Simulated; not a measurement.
**CdTe under compression and expansion**

```
CELL_PARAMETERS angstrom
0.00000 3.06656 3.06656
3.06656 0.00000 3.06656
3.06656 3.06656 0.00000
ATOMIC_POSITIONS crystal
Cd 0.00000 0.00000 0.00000
Te 0.50000 0.50000 0.50000
```

Structure from Materials Project entry mp-2388 (possibly hypothetical), not relaxed further.

Spin–orbit coupling is left out, though it moves levels of the heavy atoms by tenths of an eV or more.

All numbers are computed: DFT, r2SCAN, all-electron LAPW, scalar-relativistic; DFT, r2SCAN, PAW with the program's default frozen-core files, scalar-relativistic.

For LAPW: a Γ-centred 10×10×10 k mesh, Fermi–Dirac smearing of 0.03 eV, basis error target 1 meV/atom, no spin polarisation. PAW takes a cutoff of 500 eV at this cell (files made with PBE, cores remade for this functional). The runs share mesh, smearing and spin set-up. Plane-wave (PAW) pressures include the program's estimate of the Pulay term.

The cell above is scaled evenly, with fractional coordinates and shape held.

```tsv
V/V(cell)	V (Å³/atom)	P, LAPW (GPa)	P, PAW (GPa)	free energy over the lowest listed, PAW (meV/atom)
0.9405	27.122	2.12	2.11	6.2
0.9700	27.972	0.30	0.29	0.0
1.0000	28.837	-1.25	-1.26	2.7
1.0300	29.703	-2.55	-2.55	13.1
1.0600	30.568	-3.63	-3.64	29.9
```

Q: What do Birch–Murnaghan fits to the pressures give?

A: LAPW: V0 = 28.13 Å³/atom, B0 = 53 GPa, B0′ = 4.8; PAW: V0 = 28.12 Å³/atom, B0 = 53 GPa, B0′ = 4.8.

PAW's V0 lies -0.02 % from the all-electron value and its B0 0.0 %. Symmetry fixes shape and coordinates here, so this is the relaxed modulus.

Time and hardware: 10 timed runs behind this (inputs of 2 atoms) took 12 to 27 s of wall time each (median 15 s), on one thread (processor not recorded). The program was a development build.
